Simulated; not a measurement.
# HfS2 under changes of volume

One of the cells (23.157 Å³/atom); the others are scaled copies at fixed shape and fractional positions:

```
CELL_PARAMETERS angstrom
3.63966 0.00000 0.00000
-1.81983 3.15204 0.00000
0.00000 0.00000 6.05556
ATOMIC_POSITIONS crystal
Hf 0.00000 0.00000 0.00000
S 0.33333 0.66667 0.23605
S 0.66667 0.33333 0.76395
```

The cell is a database's computed one.

* Program: an electronic-structure code
* Functional: LDA
* Potentials or basis: built-in PAW
* Cutoff: 420 eV (not typed: the program's choice for these potentials)
* k mesh: 8 × 8 × 5
* Occupations: fermi-dirac, width 0.05 eV
* Spin: no spin polarisation

| volume (Å³/atom) | energy over the lowest point (meV/atom) | pressure (GPa) | gap on the mesh (eV) | largest force (eV/Å) |
| --- | --- | --- | --- | --- |
| 21.768 | 2.96 | 2.2 | 0.97 | 0.581 |
| 22.231 | 0.00 | -0.1 | 1.00 | 0.297 |
| 22.694 | 3.20 | -2.1 | 1.02 | 0.033 |
| 23.157 | 11.96 | -3.9 | 1.04 | 0.212 |
| 23.620 | 25.72 | -5.6 | 1.06 | 0.440 |
| 24.084 | 43.98 | -7.0 | 1.08 | 0.652 |
| 24.547 | ? | ? | ? | ? |

Q: What does the run at 24.547 Å³/atom give?

A: Energy over the lowest point 66.30 meV/atom; pressure -8.4 GPa; gap on the mesh 1.10 eV; largest force 0.848 eV/Å.

Worked out: A Birch-Murnaghan fit of order 3 (a polynomial in V^(-2/3)) to the other rows has its minimum at 22.21 Å³/atom with B0 = V·E''(V) = 103 GPa and B' = 4.2 at fixed shape and positions, which overstates the stiffness. It gives 66.24 meV/atom at 24.547 Å³/atom, against the run's 66.30, and -dE/dV = -8.4 GPa, against -8.4. A straight line through the other rows of the gap, of slope 1.06 eV per unit of ln V, extrapolates to 1.10 eV, against the run's 1.10.

Energies are extrapolated to zero smearing.

Caveats: odd divisions of the mesh miss points on the zone boundary, where band edges often lie, so the gap on the mesh can be too wide; spin-orbit coupling is left out, which moves the levels of the heavy elements; the PAW data sets come from PBE, with cores solved anew for the run's functional, which leaves a small shift of forces and pressure.

A mesh can miss the band edges.

Timing: 7 timed runs behind this (LDA single point; inputs of 3 atoms) needed 1.3 to 2.3 s of wall time each (median 2 s), on 2 threads of Intel Xeon Platinum 8488C (Sapphire Rapids). Launch command: `dft run input.yaml --threads 2 --pin off --max-ram 5120MiB --backend cpu --events-out ev --progress --plain --runs-dir out`. The hosts were shared, so the times are rough. The program was a development build.
